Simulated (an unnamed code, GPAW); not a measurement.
# HgF with GLLB-SC from a Python script

These are simulated results from GPAW 26.7.0, not measurements. The cell began as a measured structure and was relaxed with r2SCAN+rVV10 in plane waves (unnamed code). All runs are without spin polarisation.

Space group I4/mmm (No. 139), tetragonal; conventional cell a = 3.593 Å, c = 11.015 Å, 17.77 Å³ an atom. Hg has 1 F at 2.16 Å and 1 Hg at 2.53 Å; F has 1 Hg at 2.16 Å.

GLLB-SC is a model potential. Its fundamental gap is the Kohn-Sham gap plus a derivative discontinuity, which the script evaluates at the band edges among the listed k points. Its total energy isn't variational and serves nothing here.

Input script:

```python
import json
from ase import Atoms
from gpaw import GPAW, PW, FermiDirac

atoms = Atoms(['Hg', 'Hg', 'F', 'F'],
              cell=[[-1.796335, 1.796335, 5.507368], [1.796335, -1.796335, 5.507368], [1.796335, 1.796335, -5.507368]],
              scaled_positions=[[0.114833, 0.114833, -0.0], [0.885167, 0.885167, -0.0], [0.31056, 0.31056, 0.0], [0.68944, 0.68944, 0.0]],
              pbc=True)
calc = GPAW(mode=PW(400), xc='GLLBSC', kpts={'size': (6, 6, 6), 'gamma': True},
            occupations=FermiDirac(0.02), maxiter=100, legacy_gpaw=True, txt='gpaw.txt')
atoms.calc = calc
res = {'energy': atoms.get_potential_energy(force_consistent=True)}
res['electrons'] = calc.get_number_of_electrons()
res['k'] = calc.get_ibz_k_points().tolist()
res['levels'] = [calc.get_eigenvalues(kpt=i).tolist() for i in range(len(res['k']))]
points = [[0.0, 0.0, 0.0], [0.0, 0.0, 0.5], [0.25, 0.25, 0.25], [0.0, 0.5, 0.0], [0.5, 0.5, -0.5], [0.276597, 0.723403, -0.276597], [-0.276597, 0.276597, 0.276597], [-0.053193, 0.053193, 0.5], [0.5, 0.5, -0.053193]]
bands = calc.fixed_density(kpts=points, symmetry='off', nbands=round(res['electrons']) // 2 + 6, convergence={'bands': -2}, txt='bands.txt')
res['points'] = [bands.get_eigenvalues(kpt=i).tolist() for i in range(len(points))]
homo, lumo = bands.get_homo_lumo()
potential = calc.hamiltonian.xc.response.calculate_discontinuity_potential(homo, lumo)
res['discontinuity'] = bands.hamiltonian.xc.response.calculate_discontinuity(potential)
json.dump(res, open('results.json', 'w'))
print('free energy (eV):', round(res['energy'], 5))
```

Command: `python run.py`.

The log gpaw.txt, trimmed of paths, versions and times, then the last line on the terminal. An iter line gives the energy in eV and the logarithms of the changes of orbitals (plane waves alone) and density (c: converged):

```
___ ___ ___ _ _ _
 |   |   |_  | | | |

 | | | | | . | | | |

 |__ |  _|___|_____|  26.7.0
 |___|_|

Input parameters:
  kpts: {gamma: True,
         size: (6, 6, 6)}
  maxiter: 100
  mode: {ecut: 400.0,
         name: pw}
  occupations: {fixmagmom: False,
                name: fermi-dirac,
                width: 0.02}
  xc: GLLBSC

System changes: positions, numbers, cell, pbc, initial_charges, initial_magmoms

Initialize ...

species:
  Hg:
    name:    Mercury
    Z:       80.0
    valence: 18
    core:    62
    charge:  0.0  # [|e|]
    compensation charges:
      type: gauss
      rc: 0.41  # [Å]
      lmax: 2
    cutoffs:
      filter: 2.17  # [Å]
      core: 2.06  # [Å]
    projectors
    | kind |    occ | energy [eV] | rcut [Å] |

    |------|--------|-------------|----------|

    |   6s |  2.000 |      -9.684 |    1.307 |

    |   5p |  6.000 |     -69.468 |    1.291 |

    |   6p |  0.000 |      -3.089 |    1.291 |

    |   5d | 10.000 |     -13.011 |    1.302 |

    |    s |        |      17.527 |    1.307 |

    |    d |        |      14.201 |    1.302 |

    Using partial waves for Hg as LCAO basis

  F:
    name:    Fluorine
    Z:       9.0
    valence: 7
    core:    2
    charge:  0.0  # [|e|]
    compensation charges:
      type: gauss
      rc: 0.20  # [Å]
      lmax: 2
    cutoffs:
      filter: 1.14  # [Å]
      core: 0.74  # [Å]
    projectors
    | kind |    occ | energy [eV] | rcut [Å] |

    |------|--------|-------------|----------|

    |   2s |  2.000 |     -36.122 |    0.635 |

    |   2p |  5.000 |     -16.598 |    0.635 |

    |    s |        |      -8.911 |    0.635 |

    |    p |        |      10.613 |    0.635 |

    |    d |        |       0.000 |    0.635 |

    Using partial waves for F as LCAO basis

Reference energy: -1071438.730565  # eV

Spin-paired calculation

Convergence criteria:
 Maximum [total energy] change in last 3 cyles: 0.0005 eV / valence electron
 Maximum integral of absolute [dens]ity change: 0.0001 electrons / valence electron
 Maximum integral of absolute [eigenst]ate change: 4e-08 eV^2 / valence electron
 Maximum number of scf [iter]ations: 100
 (Square brackets indicate name in SCF output, whereas a 'c' in
 the SCF output indicates the quantity has converged.)

Symmetries present (total): 16

  ( 1  1  1)  ( 1  1  1)  ( 1  0  0)  ( 1  0  0)  ( 0  1  0)  ( 0  1  0)
  ( 0  0 -1)  ( 0  0 -1)  ( 0  1  0)  ( 0  1  0)  ( 1  0  0)  ( 1  0  0)
  ( 0 -1  0)  (-1  0  0)  ( 0  0  1)  (-1 -1 -1)  ( 0  0  1)  (-1 -1 -1)

  ( 0  0  1)  ( 0  0  1)  ( 0  0 -1)  ( 0  0 -1)  ( 0 -1  0)  ( 0 -1  0)
  (-1 -1 -1)  (-1 -1 -1)  ( 1  1  1)  ( 1  1  1)  (-1  0  0)  (-1  0  0)
  ( 1  0  0)  ( 0  1  0)  ( 0 -1  0)  (-1  0  0)  ( 1  1  1)  ( 0  0 -1)

  (-1  0  0)  (-1  0  0)  (-1 -1 -1)  (-1 -1 -1)
  ( 0 -1  0)  ( 0 -1  0)  ( 0  0  1)  ( 0  0  1)
  ( 1  1  1)  ( 0  0 -1)  ( 1  0  0)  ( 0  1  0)

216 k-points: 6 x 6 x 6 Monkhorst-Pack grid + [1/12,1/12,1/12]
30 k-points in the irreducible part of the Brillouin zone
       k-points in crystal coordinates                weights
   0:     0.00000000    0.00000000    0.00000000          1/216
   1:     0.16666667   -0.16666667    0.00000000          4/216
   2:     0.16666667   -0.16666667    0.16666667          4/216
   3:     0.16666667    0.00000000    0.00000000          8/216
   4:     0.16666667    0.16666667   -0.16666667          2/216
   5:     0.33333333   -0.33333333    0.00000000          4/216
   6:     0.33333333   -0.33333333    0.16666667          8/216
   7:     0.33333333   -0.33333333    0.33333333          4/216
   8:     0.33333333   -0.16666667    0.00000000         16/216
   9:     0.33333333   -0.16666667    0.16666667          8/216
          ...
  29:     0.50000000    0.50000000    0.50000000          1/216

Wave functions: Plane wave expansion
  Cutoff energy: 400.000 eV
  Number of coefficients (min, max): 1278, 1312
  Pulay-stress correction: 0.000000 eV/Ang^3 (de/decut=0.000000)
  Using FFTW library
  ScaLapack parameters: grid=1x1, blocksize=None
  Wavefunction extrapolation:
    Improved wavefunction reuse through dual PAW basis

Occupation numbers: Fermi-Dirac:
  width: 0.0200  # eV

Eigensolver
   Davidson(niter=2)

Densities:
  Coarse grid: 28*28*28 grid
  Fine grid: 56*56*56 grid
  Total Charge: 0.000000

Density mixing:
  Method: separate
  Backend: msr1
  Linear mixing parameter: 0.05
  old densities: 10
  Width of damping distribution: 1.1
  Damping of long wavelength oscillations: 20

Hamiltonian:
  XC and Coulomb potentials evaluated on a 56*56*56 grid
  Using the GLLBSC Exchange-Correlation functional
  External potential:
    NoExternalPotential

XC parameters: GLLBSC functional being used consists of
  -----------------------------------------------------------------------
  | Weight | Module     | Description                                   |

  -----------------------------------------------------------------------
  |  1.000 | SCREENING  | GGA_X_PBE_SOL with 2 nearest neighbor stencil |

  |  1.000 | RESPONSE   | eps=0.0500 eV                                 |

  |  1.000 | XC         | GGA_C_PBE_SOL with 2 nearest neighbor stencil |

  -----------------------------------------------------------------------

Total number of cores used: 1

Number of atoms: 4
Number of atomic orbitals: 32
Number of bands in calculation: 32
Number of valence electrons: 50
Bands to converge: occupied

... initialized

Initializing position-dependent things.

Density initialized from atomic densities
Creating initial wave functions:
  32 bands from LCAO basis set
Positions:
   0 Hg    -0.000000    0.000000    1.264855    ( 0.0000,  0.0000,  0.0000)
   1 Hg     0.000000   -0.000000    9.749881    ( 0.0000,  0.0000,  0.0000)
   2 F      0.000000   -0.000000    3.420736    ( 0.0000,  0.0000,  0.0000)
   3 F      0.000000   -0.000000    7.594000    ( 0.0000,  0.0000,  0.0000)

Unit cell:
           periodic     x           y           z      points  spacing
  1. axis:    yes   -1.796335    1.796335    5.507368    28     0.1220
  2. axis:    yes    1.796335   -1.796335    5.507368    28     0.1220
  3. axis:    yes    1.796335    1.796335   -5.507368    28     0.0907

  Lengths:   6.065043   6.065043   6.065043
  Angles:  145.543566 145.543566  49.525221

Effective grid spacing dv^(1/3) = 0.1479

iter:   1   -14.126694
iter:   2   -11.416340   -0.96  -1.25
iter:   3    -9.526831   -0.97  -1.27
iter:   4    -8.024867   -1.57  -1.52
iter:   5   -10.068341   -0.95  -1.51
iter:   6    -7.965427   -1.81  -1.57
iter:   7    -7.638739   -2.48  -2.34
iter:   8    -7.884645   -3.36  -2.30
iter:   9    -7.953112   -4.08  -2.96
iter:  10    -7.942946   -5.53  -3.77
iter:  11    -7.948409c  -6.13  -4.05c
iter:  12    -7.951458c  -6.50  -4.37c
iter:  13    -7.951139c  -7.28  -4.64c
iter:  14    -7.950772c  -7.84c -4.84c

Converged after 14 iterations.

Energy contributions relative to reference atoms: (reference = -1071438.730565)

Kinetic:       +143.609006
Potential:     -123.813637
External:        +0.000000
XC:             -22.956822
Entropy (-ST):   -0.000000
Local:           -4.789319
SIC:             +0.000000
--------------------------
Free energy:     -7.950772
Extrapolated:    -7.950772

GLLBSC response reference energy: 1.02098 eV (from HOMO)

Showing only first 2 kpts
 Kpt  Band  Eigenvalues  Occupancy
  0    23     -1.94272    2.00000
  0    24     -1.83097    2.00000
  0    25      4.69015    0.00000
  0    26      7.43530    0.00000

  1    23     -1.55582    2.00000
  1    24     -0.63436    2.00000
  1    25      4.99139    0.00000
  1    26      8.04021    0.00000

Fermi level: 1.55828

Gap: 1.373 eV
Transition (v -> c):
  (s=0, k=15, n=24, [0.33, 0.33, 0.17]) -> (s=0, k=29, n=25, [0.50, 0.50, 0.50])
Direct/indirect transitions are different
Direct gap: 2.835 eV
Transition at: (s=0, k=29, n=24, [0.50, 0.50, 0.50])

free energy (eV): -7.95077
```

The gap in the log is over the mesh alone; results.json adds the listed points. GLLB-SC gives a gap of 1.90 eV (1.375 eV Kohn-Sham over the listed points plus 0.528 eV discontinuity). On the same cell, plane-wave PBE (unnamed code, 10×10×10 k points and the special points) gives a gap of 1.36 eV and r2SCAN a gap of 1.58 eV; on shared hosts these took about 12 and 35 core-seconds on the 4-atom cell. Spin-orbit coupling, left out in all these runs, can cut or reorder the gap by tenths of an eV, up to about 1 eV with Pb or Bi.

Spin-orbit coupling is left out; in compounds of Pb, Bi, Tl or Hg it can lower a gap by up to about 1 eV, split its edges or invert the bands.
